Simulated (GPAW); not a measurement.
# BeS (F-43m) in GPAW: a series of runs

One crystal, BeS, is run at these levels: revPBE, BLYP; tasks: relaxation of cell and atoms.

Everything below comes from runs of GPAW 26.7.0. Logs are shortened: lines on timing, memory, paths and dates and some standing lists are left out, and cuts for length are marked. The log counts tension as positive stress, the text compression.

### 1 The structure

It takes space group F-43m (No. 216, cubic). Conventional cell: a = 4.850 Å, b = 4.850 Å, c = 4.850 Å, α = 90.00°, β = 90.00°, γ = 90.00°. Around S (site symmetry -43m) lie 4 Be at 2.10 Å. Be (site symmetry -43m) is surrounded by 4 S at 2.10 Å.

### 2 Relaxation of cell and atoms, revPBE

The input, run.py:

```python
from ase.filters import FrechetCellFilter
from ase.io import read, write
from ase.optimize import BFGS
from gpaw import GPAW, PW

atoms = read('BeS.xyz')

calc = GPAW(mode=PW(800),
            xc='revPBE',
            kpts={'size': (9, 9, 9), 'gamma': True},
            occupations={'name': 'fermi-dirac', 'width': 0.05},
            nbands=11,
            convergence={'density': 1e-05, 'forces': 0.0001},
            maxiter=150,
            txt='gpaw.txt')
atoms.calc = calc
opt = BFGS(FrechetCellFilter(atoms), trajectory='relax.traj', logfile='-')
done = opt.run(fmax=0.02, steps=60)
calc.write('gs.gpw')
write('result.traj', atoms)
print('Converged:', done)
print('Cell:', atoms.cell.cellpar().round(4))
print('Volume:', round(atoms.get_volume(), 4))
print(atoms.get_scaled_positions().round(5))
```

The input, BeS.xyz:

```xyz
2
Lattice="0.0000000000 2.4250000000 2.4250000000 2.4250000000 0.0000000000 2.4250000000 2.4250000000 2.4250000000 0.0000000000" Properties=species:S:1:pos:R:3 pbc="T T T"
S      3.6375000000      3.6375000000      3.6375000000
Be     0.0000000000      0.0000000000      0.0000000000
```

Potentials or basis: the program's PAW data sets (release 1.2.1) made for this functional, pw.

Started as:

```console
> OMP_NUM_THREADS=1 python run.py
```

gpaw.txt:

```text
__  _  _
 | _ |_)|_||  |
 |__||  | ||/\| - 26.7.0

Input parameters:
  mode=PW(ecut=800.0),
  convergence={'density': 1e-05, 'forces': 0.0001},
  kpts=MonkhorstPack(size=(9, 9, 9), gamma=True),
  maxiter=150,
  nbands=11,
  occupations=Occupations(name='fermi-dirac', width=0.05),
  xc=XC(name='revPBE')

Diagonalizing LCAO Hamiltonian
Converting LCAO to pw mode

                   S

       Be

Atoms  # Å, Bohr magnetons
|   | symbol |        x |        y |        z |    initial magnetic moments |
|---|--------|----------|----------|----------|-----------------------------|
| 0 |      S | 3.637500 | 3.637500 | 3.637500 | ( 0.0000,  0.0000,  0.0000) |
| 1 |     Be | 0.000000 | 0.000000 | 0.000000 | ( 0.0000,  0.0000,  0.0000) |

Unit cell  # Å
| periodic |        x |        y |        z |  lengths |    angles |
|----------|----------|----------|----------|----------|-----------|
|      yes | 0.000000 | 2.425000 | 2.425000 | 3.429468 | 60.000000 |
|      yes | 2.425000 | 0.000000 | 2.425000 | 3.429468 | 60.000000 |
|      yes | 2.425000 | 2.425000 | 0.000000 | 3.429468 | 60.000000 |

Number of symmetries: 24
Symmetry operations  # r_c * U_cc + t_c -> r_c
|    | kind |            matrix            |
|----|------|------------------------------|
|  0 |  E   |  1, 0, 0,  0, 1, 0,  0, 0, 1 |
|  1 |  σ   |  1, 0, 0,  0, 0, 1,  0, 1, 0 |
|  2 |  σ   |  1, 0,-1,  0, 1,-1,  0, 0,-1 |
|  3 |  C3  |  1, 0,-1,  0, 0,-1,  0, 1,-1 |
|  4 |  C3  |  1,-1, 0,  0,-1, 1,  0,-1, 0 |
|  5 |  σ   |  1,-1, 0,  0,-1, 0,  0,-1, 1 |
|  6 |  σ   |  0, 1, 0,  1, 0, 0,  0, 0, 1 |
|  7 |  C3  |  0, 1, 0,  0, 0, 1,  1, 0, 0 |
|  8 |  C2  |  0, 1,-1,  1, 0,-1,  0, 0,-1 |
|  9 |  S4  |  0, 1,-1,  0, 0,-1,  1, 0,-1 |
| 10 |  C3  |  0, 0, 1,  1, 0, 0,  0, 1, 0 |
| 11 |  σ   |  0, 0, 1,  0, 1, 0,  1, 0, 0 |
| 12 |  S4  |  0, 0,-1,  1, 0,-1,  0, 1,-1 |
| 13 |  C3  |  0, 0,-1,  0, 1,-1,  1, 0,-1 |
| 14 |  S4  |  0,-1, 1,  1,-1, 0,  0,-1, 0 |
| 15 |  C2  |  0,-1, 1,  0,-1, 0,  1,-1, 0 |
| 16 |  C3  |  0,-1, 0,  1,-1, 0,  0,-1, 1 |
| 17 |  S4  |  0,-1, 0,  0,-1, 1,  1,-1, 0 |
| 18 |  S4  | -1, 1, 0, -1, 0, 1, -1, 0, 0 |
| 19 |  C3  | -1, 1, 0, -1, 0, 0, -1, 0, 1 |
| 20 |  C3  | -1, 0, 1, -1, 1, 0, -1, 0, 0 |
| 21 |  S4  | -1, 0, 1, -1, 0, 0, -1, 1, 0 |
| 22 |  σ   | -1, 0, 0, -1, 1, 0, -1, 0, 1 |
| 23 |  C2  | -1, 0, 0, -1, 0, 1, -1, 1, 0 |

BZ-sampling:
  Number of BZ points: 729
  Number of IBZ points: 35

  Monkhorst-Pack size: [9, 9, 9]
  Monkhorst-Pack shift: [0, 0, 0]

K-points  # in reciprocal-cell coordinates
|     |                                coordinates |     weight |
|-----|--------------------------------------------|------------|
|   0 | (  0.00000000,   0.00000000,   0.00000000) | 0.00137174 |
|   1 | (  0.11111111,   0.11111111,   0.00000000) | 0.00823045 |
|   2 | (  0.11111111,   0.11111111,   0.11111111) | 0.01097394 |
|   3 | (  0.22222222,   0.11111111,   0.11111111) | 0.01646091 |
|   4 | (  0.22222222,   0.22222222,   0.00000000) | 0.00823045 |
|   5 | (  0.22222222,   0.22222222,   0.11111111) | 0.03292181 |
|   6 | (  0.22222222,   0.22222222,   0.22222222) | 0.01097394 |
|   7 | (  0.33333333,   0.22222222,   0.11111111) | 0.03292181 |
|   8 | (  0.33333333,   0.22222222,   0.22222222) | 0.03292181 |
|   9 | (  0.33333333,   0.33333333,  -0.33333333) | 0.01646091 |
| ... |                                            |            |
|  34 | (  0.44444444,   0.44444444,   0.44444444) | 0.01097394 |
[... 139 lines left out ...]
Fermi level: 6.724
Eigenvalues  # (at kpt = [0.000, 0.000, 0.000])
| band index |      eig [eV] | occ [0-2] |
|------------|---------------|-----------|
|          0 |        -8.948 |     2.000 |
|          1 |         4.756 |     2.000 |
|          2 |         4.756 |     2.000 |
|          3 |         4.756 |     2.000 |
|          4 |        10.454 |     0.000 |
|          5 |        10.454 |     0.000 |
|          6 |        10.454 |     0.000 |
|          7 |        10.735 |     0.000 |
|          8 |        17.413 |     0.000 |
|          9 |        17.413 |     0.000 |
|         10 |        19.799 |     0.000 |

Gap: 3.276 eV
Transition (v -> c):
  (s=0, k=0, n=3, [0.00, 0.00, 0.00]) -> (s=0, k=30, n=4, [0.44, 0.44, 0.00])
Direct/indirect transitions are different
Direct gap: 5.699 eV
Transition at: (s=0, k=0, n=3, [0.00, 0.00, 0.00])

Stress tensor  # eV/Ang^3
|         x |         y |         z |
|-----------|-----------|-----------|
| -0.026033 |  0.000000 |  0.000000 |
|  0.000000 | -0.026033 |  0.000000 |
|  0.000000 |  0.000000 | -0.026033 |

Forces  # eV/Ang
|       x |       y |        z |
|---------|---------|----------|
| 0.00000 | 0.00000 | -0.00000 |  # S    0
| 0.00000 | 0.00000 |  0.00000 |  # Be   1

Interpolating wave functions to new cell

                   S

       Be

Atoms  # Å, Bohr magnetons
|   | symbol |        x |        y |        z |    initial magnetic moments |
|---|--------|----------|----------|----------|-----------------------------|
| 0 |      S | 3.647158 | 3.647158 | 3.647158 | ( 0.0000,  0.0000,  0.0000) |
| 1 |     Be | 0.000000 | 0.000000 | 0.000000 | ( 0.0000,  0.0000,  0.0000) |

Unit cell  # Å
| periodic |         x |        y |         z |  lengths |    angles |
|----------|-----------|----------|-----------|----------|-----------|
|      yes | -0.000000 | 2.431439 |  2.431439 | 3.438574 | 60.000000 |
|      yes |  2.431439 | 0.000000 |  2.431439 | 3.438574 | 60.000000 |
|      yes |  2.431439 | 2.431439 | -0.000000 | 3.438574 | 60.000000 |

Number of symmetries: 24
Symmetry operations  # r_c * U_cc + t_c -> r_c
|    | kind |            matrix            |
|----|------|------------------------------|
|  0 |  E   |  1, 0, 0,  0, 1, 0,  0, 0, 1 |
|  1 |  σ   |  1, 0, 0,  0, 0, 1,  0, 1, 0 |
|  2 |  σ   |  1, 0,-1,  0, 1,-1,  0, 0,-1 |
|  3 |  C3  |  1, 0,-1,  0, 0,-1,  0, 1,-1 |
|  4 |  C3  |  1,-1, 0,  0,-1, 1,  0,-1, 0 |
|  5 |  σ   |  1,-1, 0,  0,-1, 0,  0,-1, 1 |
|  6 |  σ   |  0, 1, 0,  1, 0, 0,  0, 0, 1 |
|  7 |  C3  |  0, 1, 0,  0, 0, 1,  1, 0, 0 |
|  8 |  C2  |  0, 1,-1,  1, 0,-1,  0, 0,-1 |
|  9 |  S4  |  0, 1,-1,  0, 0,-1,  1, 0,-1 |
| 10 |  C3  |  0, 0, 1,  1, 0, 0,  0, 1, 0 |
| 11 |  σ   |  0, 0, 1,  0, 1, 0,  1, 0, 0 |
| 12 |  S4  |  0, 0,-1,  1, 0,-1,  0, 1,-1 |
| 13 |  C3  |  0, 0,-1,  0, 1,-1,  1, 0,-1 |
| 14 |  S4  |  0,-1, 1,  1,-1, 0,  0,-1, 0 |
| 15 |  C2  |  0,-1, 1,  0,-1, 0,  1,-1, 0 |
| 16 |  C3  |  0,-1, 0,  1,-1, 0,  0,-1, 1 |
| 17 |  S4  |  0,-1, 0,  0,-1, 1,  1,-1, 0 |
| 18 |  S4  | -1, 1, 0, -1, 0, 1, -1, 0, 0 |
| 19 |  C3  | -1, 1, 0, -1, 0, 0, -1, 0, 1 |
| 20 |  C3  | -1, 0, 1, -1, 1, 0, -1, 0, 0 |
| 21 |  S4  | -1, 0, 1, -1, 0, 0, -1, 1, 0 |
| 22 |  σ   | -1, 0, 0, -1, 1, 0, -1, 0, 1 |
| 23 |  C2  | -1, 0, 0, -1, 0, 1, -1, 1, 0 |

BZ-sampling:
  Number of BZ points: 729
  Number of IBZ points: 35

  Monkhorst-Pack size: [9, 9, 9]
  Monkhorst-Pack shift: [0, 0, 0]

K-points  # in reciprocal-cell coordinates
|     |                                coordinates |     weight |
|-----|--------------------------------------------|------------|
|   0 | (  0.00000000,   0.00000000,   0.00000000) | 0.00137174 |
|   1 | (  0.11111111,   0.11111111,   0.00000000) | 0.00823045 |
|   2 | (  0.11111111,   0.11111111,   0.11111111) | 0.01097394 |
|   3 | (  0.22222222,   0.11111111,   0.11111111) | 0.01646091 |
|   4 | (  0.22222222,   0.22222222,   0.00000000) | 0.00823045 |
|   5 | (  0.22222222,   0.22222222,   0.11111111) | 0.03292181 |
|   6 | (  0.22222222,   0.22222222,   0.22222222) | 0.01097394 |
|   7 | (  0.33333333,   0.22222222,   0.11111111) | 0.03292181 |
|   8 | (  0.33333333,   0.22222222,   0.22222222) | 0.03292181 |
|   9 | (  0.33333333,   0.33333333,  -0.33333333) | 0.01646091 |
| ... |                                            |            |
|  34 | (  0.44444444,   0.44444444,   0.44444444) | 0.01097394 |
[... 138 lines left out ...]
Fermi level: 6.285
Eigenvalues  # (at kpt = [0.000, 0.000, 0.000])
| band index |      eig [eV] | occ [0-2] |
|------------|---------------|-----------|
|          0 |        -8.981 |     2.000 |
|          1 |         4.669 |     2.000 |
|          2 |         4.669 |     2.000 |
|          3 |         4.669 |     2.000 |
|          4 |        10.372 |     0.000 |
|          5 |        10.372 |     0.000 |
|          6 |        10.372 |     0.000 |
|          7 |        10.582 |     0.000 |
|          8 |        17.313 |     0.000 |
|          9 |        17.313 |     0.000 |
|         10 |        19.652 |     0.000 |

Gap: 3.294 eV
Transition (v -> c):
  (s=0, k=0, n=3, [0.00, 0.00, 0.00]) -> (s=0, k=30, n=4, [0.44, 0.44, 0.00])
Direct/indirect transitions are different
Direct gap: 5.702 eV
Transition at: (s=0, k=0, n=3, [0.00, 0.00, 0.00])

Stress tensor  # eV/Ang^3
|         x |         y |         z |
|-----------|-----------|-----------|
| -0.020923 |  0.000000 |  0.000000 |
|  0.000000 | -0.020923 |  0.000000 |
|  0.000000 |  0.000000 | -0.020923 |

Forces  # eV/Ang
|       x |        y |        z |
|---------|----------|----------|
| 0.00000 | -0.00000 | -0.00000 |  # S    0
| 0.00000 |  0.00000 |  0.00000 |  # Be   1

Interpolating wave functions to new cell

                   S

       Be

Atoms  # Å, Bohr magnetons
|   | symbol |        x |        y |        z |    initial magnetic moments |
|---|--------|----------|----------|----------|-----------------------------|
| 0 |      S | 3.688661 | 3.688661 | 3.688661 | ( 0.0000,  0.0000,  0.0000) |
| 1 |     Be | 0.000000 | 0.000000 | 0.000000 | ( 0.0000,  0.0000,  0.0000) |

Unit cell  # Å
| periodic |         x |        y |         z |  lengths |    angles |
|----------|-----------|----------|-----------|----------|-----------|
|      yes | -0.000000 | 2.459107 |  2.459107 | 3.477703 | 60.000000 |
|      yes |  2.459107 | 0.000000 |  2.459107 | 3.477703 | 60.000000 |
|      yes |  2.459107 | 2.459107 | -0.000000 | 3.477703 | 60.000000 |

Number of symmetries: 24
Symmetry operations  # r_c * U_cc + t_c -> r_c
|    | kind |            matrix            |
|----|------|------------------------------|
|  0 |  E   |  1, 0, 0,  0, 1, 0,  0, 0, 1 |
|  1 |  σ   |  1, 0, 0,  0, 0, 1,  0, 1, 0 |
|  2 |  σ   |  1, 0,-1,  0, 1,-1,  0, 0,-1 |
|  3 |  C3  |  1, 0,-1,  0, 0,-1,  0, 1,-1 |
|  4 |  C3  |  1,-1, 0,  0,-1, 1,  0,-1, 0 |
|  5 |  σ   |  1,-1, 0,  0,-1, 0,  0,-1, 1 |
|  6 |  σ   |  0, 1, 0,  1, 0, 0,  0, 0, 1 |
|  7 |  C3  |  0, 1, 0,  0, 0, 1,  1, 0, 0 |
|  8 |  C2  |  0, 1,-1,  1, 0,-1,  0, 0,-1 |
|  9 |  S4  |  0, 1,-1,  0, 0,-1,  1, 0,-1 |
| 10 |  C3  |  0, 0, 1,  1, 0, 0,  0, 1, 0 |
| 11 |  σ   |  0, 0, 1,  0, 1, 0,  1, 0, 0 |
| 12 |  S4  |  0, 0,-1,  1, 0,-1,  0, 1,-1 |
| 13 |  C3  |  0, 0,-1,  0, 1,-1,  1, 0,-1 |
| 14 |  S4  |  0,-1, 1,  1,-1, 0,  0,-1, 0 |
| 15 |  C2  |  0,-1, 1,  0,-1, 0,  1,-1, 0 |
| 16 |  C3  |  0,-1, 0,  1,-1, 0,  0,-1, 1 |
| 17 |  S4  |  0,-1, 0,  0,-1, 1,  1,-1, 0 |
| 18 |  S4  | -1, 1, 0, -1, 0, 1, -1, 0, 0 |
| 19 |  C3  | -1, 1, 0, -1, 0, 0, -1, 0, 1 |
| 20 |  C3  | -1, 0, 1, -1, 1, 0, -1, 0, 0 |
| 21 |  S4  | -1, 0, 1, -1, 0, 0, -1, 1, 0 |
| 22 |  σ   | -1, 0, 0, -1, 1, 0, -1, 0, 1 |
| 23 |  C2  | -1, 0, 0, -1, 0, 1, -1, 1, 0 |

BZ-sampling:
  Number of BZ points: 729
  Number of IBZ points: 35

  Monkhorst-Pack size: [9, 9, 9]
  Monkhorst-Pack shift: [0, 0, 0]

K-points  # in reciprocal-cell coordinates
|     |                                coordinates |     weight |
|-----|--------------------------------------------|------------|
|   0 | (  0.00000000,   0.00000000,   0.00000000) | 0.00137174 |
|   1 | (  0.11111111,   0.11111111,   0.00000000) | 0.00823045 |
|   2 | (  0.11111111,   0.11111111,   0.11111111) | 0.01097394 |
|   3 | (  0.22222222,   0.11111111,   0.11111111) | 0.01646091 |
|   4 | (  0.22222222,   0.22222222,   0.00000000) | 0.00823045 |
|   5 | (  0.22222222,   0.22222222,   0.11111111) | 0.03292181 |
|   6 | (  0.22222222,   0.22222222,   0.22222222) | 0.01097394 |
|   7 | (  0.33333333,   0.22222222,   0.11111111) | 0.03292181 |
|   8 | (  0.33333333,   0.22222222,   0.22222222) | 0.03292181 |
|   9 | (  0.33333333,   0.33333333,  -0.33333333) | 0.01646091 |
| ... |                                            |            |
|  34 | (  0.44444444,   0.44444444,   0.44444444) | 0.01097394 |
[... 139 lines left out ...]
Fermi level: 5.859
Eigenvalues  # (at kpt = [0.000, 0.000, 0.000])
| band index |      eig [eV] | occ [0-2] |
|------------|---------------|-----------|
|          0 |        -9.117 |     2.000 |
|          1 |         4.310 |     2.000 |
|          2 |         4.310 |     2.000 |
|          3 |         4.310 |     2.000 |
|          4 |         9.943 |     0.000 |
|          5 |        10.026 |     0.000 |
|          6 |        10.026 |     0.000 |
|          7 |        10.026 |     0.000 |
|          8 |        16.892 |     0.000 |
|          9 |        16.892 |     0.000 |
|         10 |        19.034 |     0.000 |

Gap: 3.366 eV
Transition (v -> c):
  (s=0, k=0, n=3, [0.00, 0.00, 0.00]) -> (s=0, k=30, n=4, [0.44, 0.44, 0.00])
Direct/indirect transitions are different
Direct gap: 5.633 eV
Transition at: (s=0, k=0, n=3, [0.00, 0.00, 0.00])

Stress tensor  # eV/Ang^3
|         x |         y |         z |
|-----------|-----------|-----------|
| -0.000735 |  0.000000 | -0.000000 |
|  0.000000 | -0.000735 |  0.000000 |
| -0.000000 |  0.000000 | -0.000735 |

Forces  # eV/Ang
|        x |       y |        z |
|----------|---------|----------|
| -0.00000 | 0.00000 | -0.00000 |  # S    0
| -0.00000 | 0.00000 | -0.00000 |  # Be   1

# Writing to gs.gpw (mode='')
```

Wall time 37 s (1 thread of Arm Neoverse V1, shared host); peak memory 0.17 GiB.

What came out:

```yaml
Free_energy: -9.3668 eV
Relaxed_volume: 14.87 Å³/atom
Relaxed_cell: a = 3.478 Å, b = 3.478 Å, c = 3.478 Å, α = 60.00°, β = 60.00°, γ = 60.00°
Space_group_after_relaxing_to_0.05_Å: F-43m (No. 216)
Energy_gained_by_relaxing: 8.1 meV/atom
Ionic_steps: 3
Pressure_after_relaxing: 0.1 GPa
Band_gap_on_the_k_mesh: 3.37 eV, indirect (least direct gap 5.63 eV)
```

Step by step:
| step | energy change (eV) | largest force (eV/Å) | pressure (GPa) | volume (Å³) |
| --- | --- | --- | --- | --- |
| 1 | 0.0000 | 0.0000 | 4.17 | 28.52 |
| 2 | -0.0054 | 0.0000 | 3.35 | 28.75 |
| 3 | -0.0161 | 0.0000 | 0.12 | 29.74 |

Final structure:
```yaml
crystal:
  lattice:
    - [0.00000, 2.45911, 2.45911]
    - [2.45911, 0.00000, 2.45911]
    - [2.45911, 2.45911, 0.00000]
  atoms:
    - { symbol: S, position: [0.75000, 0.75000, 0.75000] }
    - { symbol: Be, position: [0.00000, 0.00000, 0.00000] }
```

Caveat: the real-space grid changes only in steps as the cell moves; an odd mesh through Γ misses points on the zone boundary, where band edges often lie.

### 3 Relaxation of cell and atoms, BLYP

run.py: that of step 2 with these lines changed.

```diff
@@ -3,3 +3,5 @@
 from ase.optimize import BFGS
-from gpaw import GPAW, PW
+from gpaw import GPAW, PW, setup_paths
+
+setup_paths.insert(0, '.')
 
@@ -8,3 +10,3 @@
 calc = GPAW(mode=PW(800),
-            xc='revPBE',
+            xc='BLYP',
             kpts={'size': (9, 9, 9), 'gamma': True},
@@ -13,2 +15,3 @@
             convergence={'density': 1e-05, 'forces': 0.0001},
+            eigensolver='davidson',
             maxiter=150,
```

BeS.xyz is that of step 2.

Potentials or basis: PAW data sets generated in the run's folder for this functional, pw.

Started as:

```console
> gpaw-setup -f BLYP Be S
> OMP_NUM_THREADS=1 python run.py
```

gpaw.txt:

```text
__  _  _
 | _ |_)|_||  |
 |__||  | ||/\| - 26.7.0

Input parameters:
  mode=PW(ecut=800.0),
  convergence={'density': 1e-05, 'forces': 0.0001},
  eigensolver=Davidson(niter=2),
  kpts=MonkhorstPack(size=(9, 9, 9), gamma=True),
  maxiter=150,
  nbands=11,
  occupations=Occupations(name='fermi-dirac', width=0.05),
  xc=XC(name='BLYP')

Diagonalizing LCAO Hamiltonian
Converting LCAO to pw mode

                   S

       Be

Atoms  # Å, Bohr magnetons
|   | symbol |        x |        y |        z |    initial magnetic moments |
|---|--------|----------|----------|----------|-----------------------------|
| 0 |      S | 3.637500 | 3.637500 | 3.637500 | ( 0.0000,  0.0000,  0.0000) |
| 1 |     Be | 0.000000 | 0.000000 | 0.000000 | ( 0.0000,  0.0000,  0.0000) |

Unit cell  # Å
| periodic |        x |        y |        z |  lengths |    angles |
[... 505 lines left out ...]
|  3 |  C3  |  1, 0,-1,  0, 0,-1,  0, 1,-1 |
|  4 |  C3  |  1,-1, 0,  0,-1, 1,  0,-1, 0 |
|  5 |  σ   |  1,-1, 0,  0,-1, 0,  0,-1, 1 |
|  6 |  σ   |  0, 1, 0,  1, 0, 0,  0, 0, 1 |
|  7 |  C3  |  0, 1, 0,  0, 0, 1,  1, 0, 0 |
|  8 |  C2  |  0, 1,-1,  1, 0,-1,  0, 0,-1 |
[... 148 lines left out ...]
SCF iterations
|iter     | |      energy | eigst |  dens |force |
|---------|-|-------------|-------|-------|------|
|iter:   1| |   -9.069371 |       |       |      |
|iter:   2| |   -9.062292 | -3.68 | -1.47 |      |
|iter:   3| |   -9.031143 | -2.58 | -1.51 |      |
|iter:   4| |   -9.030308 | -4.14 | -2.28 |      |
|iter:   5| |   -9.030217c| -4.31 | -2.78 |      |
|iter:   6| |   -9.030224c| -5.47 | -3.45 |      |
|iter:   7| |   -9.030225c| -6.42 | -3.90 |      |
|iter:   8| |   -9.030225c| -7.77c| -4.80 |      |
|iter:   9| |   -9.030225c| -8.81c| -5.55c|      |
|iter:  10| |   -9.030225c| -9.80c| -6.00c|-15.88c|

Converged in 10 steps
Energy contributions relative to reference atoms: (reference = -11261.708906)

Energy contributions:
  Kinetic:          10.590119
  Coulomb:          -9.994026
  Zero:              0.090065
  External:          0.000000
  Xc:               -9.716382
  Entropy:          -0.000000
  Spinorbit:         0.000000
  ----------------------------
  Free energy:      -9.030225
  Extrapolated:     -9.030225
[... 26 lines left out ...]
Stress tensor  # eV/Ang^3
|         x |         y |         z |
|-----------|-----------|-----------|
| -0.000896 | -0.000000 |  0.000000 |
| -0.000000 | -0.000896 |  0.000000 |
|  0.000000 |  0.000000 | -0.000896 |

Forces  # eV/Ang
|       x |        y |        z |
|---------|----------|----------|
| 0.00000 |  0.00000 |  0.00000 |  # S    0
| 0.00000 | -0.00000 | -0.00000 |  # Be   1

# Writing to gs.gpw (mode='')
```

stdout:

```text
Step          Energy          fmax
BFGS:    0       -9.010534        0.408329
BFGS:    1       -9.017086        0.331079
BFGS:    2       -9.030225        0.013385
Converged: True
Cell: [ 3.4827  3.4827  3.4827 60.     60.     60.    ]
Volume: 29.8711
[[0.75 0.75 0.75]
 [0.   0.   0.  ]]
```

It took 36 s on 1 thread of Arm Neoverse V1, shared host; peak memory 0.17 GiB.

What came out:

| Property | Result |
| --- | --- |
| Free energy | -9.0302 eV |
| Relaxed volume | 14.94 Å³/atom |
| Relaxed cell | a = 3.483 Å, b = 3.483 Å, c = 3.483 Å, α = 60.00°, β = 60.00°, γ = 60.00° |
| Space group after relaxing (to 0.05 Å) | F-43m (No. 216) |
| Energy gained by relaxing | 9.8 meV/atom |
| Ionic steps | 3 |
| Pressure after relaxing | 0.1 GPa |
| Band gap on the k mesh | 3.55 eV, indirect (least direct gap 5.71 eV) |

Step by step:
```tsv
step	energy change (eV)	largest force (eV/Å)	pressure (GPa)	volume (Å³)
1	0.0000	0.0000	4.59	28.52
2	-0.0066	0.0000	3.69	28.77
3	-0.0197	0.0000	0.14	29.87
```

Final structure:
```yaml
crystal:
  lattice:
    - [0.00000, 2.46268, 2.46268]
    - [2.46268, 0.00000, 2.46268]
    - [2.46268, 2.46268, 0.00000]
  atoms:
    - { symbol: S, position: [0.75000, 0.75000, 0.75000] }
    - { symbol: Be, position: [0.00000, 0.00000, 0.00000] }
```

Levels at points of the mesh, in eV from the valence-band top:
```csv
k point,band 1,band 2,band 3,band 4,band 5,band 6,band 7
"(0.00, 0.00, 0.00)",-13.33,0.00,0.00,0.00,5.71,5.76,5.76
```

Caveat: the real-space grid changes only in steps as the cell moves; an odd mesh through Γ misses points on the zone boundary, where band edges often lie.
